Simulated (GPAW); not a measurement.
GaAs:

```xyz
4
Lattice="3.9936 0.0000 0.0000 -1.9968 3.4586 0.0000 0.0000 0.0000 6.5861" Properties=species:S:1:pos:R:3 pbc="T T T"
As    1.9968    1.1529    5.7564
As    0.0000    2.3057    2.4633
Ga    1.9968    1.1529    3.2929
Ga    0.0000    2.3057    6.5860
```

Measurements of this composition are mostly on another form, of space group No. 216.

| Property | Result |
| --- | --- |
| Program | GPAW 26.7.0 |
| Task | relaxation of cell and atoms |
| Functional | PBE |
| Potentials or basis | GPAW PAW data sets (gpaw-data 1.2.1) |
| Cutoff | 600 eV |
| Basis | pw |
| k mesh | 6 × 6 × 3 |
| Occupations | fermi-dirac, width 0.05 eV |
| Spin | no spin polarisation |

At the start: pressure 3.8 GPa; volume 22.74 Å³/atom.

Task: Where does the relaxation end?

Result: Over 17 steps the energy falls by 13.8 meV/atom and the volume is 24.04 Å³/atom (+5.7 %); space group P6_3mc (No. 186, to 0.05 Å).

The path:
| step | energy change (eV) | largest force (eV/Å) | pressure (GPa) | volume (Å³) |
| --- | --- | --- | --- | --- |
| 1 | 0.0000 | 0.0241 | 3.76 | 90.97 |
| 2 | -0.0082 | 0.0172 | 3.44 | 91.33 |
| 3 | -0.0221 | 0.0055 | 2.85 | 92.04 |
| 4 | -0.0373 | 0.0075 | 2.06 | 93.03 |
| 5 | -0.0493 | 0.0169 | 1.16 | 94.25 |
| 6 | -0.0550 | 0.0178 | 0.25 | 95.60 |
| 7 | -0.0533 | 0.0006 | -0.58 | 96.99 |
| 8 | -0.0534 | 0.0005 | -0.57 | 96.97 |
| 9 | -0.0535 | 0.0004 | -0.55 | 96.94 |
| 10 | -0.0537 | 0.0003 | -0.53 | 96.89 |
| 11 | -0.0539 | 0.0001 | -0.49 | 96.83 |
| 12 | -0.0541 | 0.0001 | -0.45 | 96.76 |
| 13 | -0.0543 | 0.0003 | -0.40 | 96.67 |
| 14 | -0.0546 | 0.0005 | -0.34 | 96.57 |
| 15 | -0.0548 | 0.0006 | -0.27 | 96.45 |
| 16 | -0.0550 | 0.0007 | -0.19 | 96.31 |
| 17 | -0.0552 | 0.0007 | -0.09 | 96.15 |

Final structure:
```
As Ga
1.0
     4.06918    0.00000    0.00000
    -2.03459    3.52402    0.00000
     0.00000    0.00000    6.70500
As Ga
2 2
Direct
  0.66667 0.33333 0.87398
  0.33333 0.66667 0.37398
  0.66667 0.33333 0.50002
  0.33333 0.66667 0.00002
```

Caveat: the real-space grid changes only in steps as the cell moves.

The PBE cell relaxation behind this (4 atoms in its input) took 86 s on one thread of AMD EPYC 9R45 (Zen 5). The host was shared, so the time is rough.
